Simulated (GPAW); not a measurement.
Crystal: Mn3Si.

```
Mn Si
1.0
     0.00000    2.86100    2.86100
     2.86100    0.00000    2.86100
     2.86100    2.86100    0.00000
Mn Si
3 1
Direct
  0.75000 0.75000 0.75000
  0.25000 0.25000 0.25000
  0.50000 0.50000 0.50000
  0.00000 0.00000 0.00000
```

* Program: GPAW 26.7.0
* Task: relaxation of cell and atoms
* Functional: PBEsol
* Dispersion: D3
* Potentials or basis: PAW data sets generated in the run's folder for this functional
* Cutoff: 600 eV
* Basis: pw
* k mesh: 6 × 6 × 6
* Occupations: fermi-dirac, width 0.05 eV
* Spin: collinear spin, ferromagnetic start
* Starting moments: [4.0, 4.0, 4.0, 0.0] μB

At the start: pressure -18.5 GPa; volume 11.71 Å³/atom.

Problem. Where does the relaxation end?

Solution. Over 4 steps the energy falls by 65.7 meV/atom and the volume is 10.67 Å³/atom (-8.9 %); space group Fm-3m (No. 225, to 0.05 Å); moment 1.09 μB per cell.

Step by step:
| step | energy change (eV) | largest force (eV/Å) | pressure (GPa) | volume (Å³) |
| --- | --- | --- | --- | --- |
| 1 | 0.0000 | 0.0000 | -18.48 | 46.84 |
| 2 | -0.0722 | 0.0000 | -16.16 | 46.16 |
| 3 | -0.2584 | 0.0000 | 2.65 | 42.17 |
| 4 | -0.2628 | 0.0000 | -0.27 | 42.67 |

Final structure:
```cif
data_structure
_symmetry_space_group_name_H-M 'P 1'
_symmetry_Int_Tables_number 1
_cell_length_a 3.9223
_cell_length_b 3.9223
_cell_length_c 3.9223
_cell_angle_alpha 60.000
_cell_angle_beta 60.000
_cell_angle_gamma 60.000
_cell_volume 42.67
loop_
_atom_site_label
_atom_site_type_symbol
_atom_site_fract_x
_atom_site_fract_y
_atom_site_fract_z
_atom_site_occupancy
Mn1 Mn 0.75000 0.75000 0.75000 1
Mn2 Mn 0.25000 0.25000 0.25000 1
Mn3 Mn 0.50000 0.50000 0.50000 1
Si1 Si 0.00000 0.00000 0.00000 1
```

Caveat: each step starts from the last one's moments, so a moment once lost doesn't come back; the real-space grid changes only in steps as the cell moves; pairwise dispersion overbinds metals, which lowers pressure and volume.

The PBEsol+D3 cell relaxation behind this (4 atoms in its input) took 11 min on one thread of Arm Neoverse V1. The host was shared with other jobs.
